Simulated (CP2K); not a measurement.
**ZrC: equation of state with LDA**

The system is ZrC.

```
CELL_PARAMETERS angstrom
3.34462 0.00000 0.00000
1.67231 2.89652 0.00000
1.67231 0.96551 2.73087
ATOMIC_POSITIONS crystal
Zr 0.50000 0.50000 0.50000
C 0.00000 0.00000 0.00000
```

```json
{
 "Program": "CP2K 2026.2",
 "Task": "equation of state",
 "Functional": "LDA",
 "Potentials or basis": "GTH_POTENTIALS Zr GTH-PADE-q12, C GTH-PADE-q4; TZVP-MOLOPT-PBE-GTH basis",
 "Density cutoff": "6123 eV",
 "k mesh": "10 × 10 × 10",
 "Occupations": "fermi-dirac, width 0.01 eV",
 "Spin": "no spin polarisation",
 "SCF solver": "diagonalisation with k points",
 "Quickstep method": "GPW",
 "EPS_DEFAULT": "1.0E-10",
 "EPS_SCF": "1.0E-6",
 "MAX_SCF": "100",
 "SCF_GUESS": "ATOMIC",
 "k points reduced by the point group": "yes",
 "Mesh centred on Gamma": "yes",
 "CHOLESKY": "OFF",
 "EPS_EIGVAL": "1.0E-7",
 "MIXING METHOD": "BROYDEN_MIXING",
 "MIXING ALPHA": "0.4",
 "NBUFFER": "8",
 "NGRIDS": "5",
 "Basis sets": "Zr TZVP-MOLOPT-PBE-GTH-q12, C TZVP-MOLOPT-PBE-GTH-q4",
 "Potentials": "Zr GTH-PADE-q12 of GTH_POTENTIALS, C GTH-PADE-q4 of GTH_POTENTIALS",
 "ADDED_MOS": "[13]",
 "REL_CUTOFF (Ry)": "60 Ry",
 "MIXING BETA (1/bohr)": "1.5 1/bohr",
 "CUTOFF of the grids": "450 Ry"
}
```

```json
{
  "Equilibrium volume": "12.47 Å³/atom (rough: see the caveat)",
  "Bulk modulus": "249 GPa (rough)"
}
```

Energy against volume, from the lowest point:
```tsv
volume (Å³/atom)	energy (meV/atom)
12.434	0.00
12.699	3.03
12.963	14.00
13.228	32.10
13.493	56.60
13.757	86.85
14.022	122.24
```

All runs of the series together: 16 min on 1 thread of Intel(R) Xeon(R) 6975P-C (Granite Rapids), with other jobs on the host.

Caveat: the minimum lies near or beyond the end of the volumes run; the basis of atomic orbitals isn't converged, which shifts pressures, moduli and gaps.
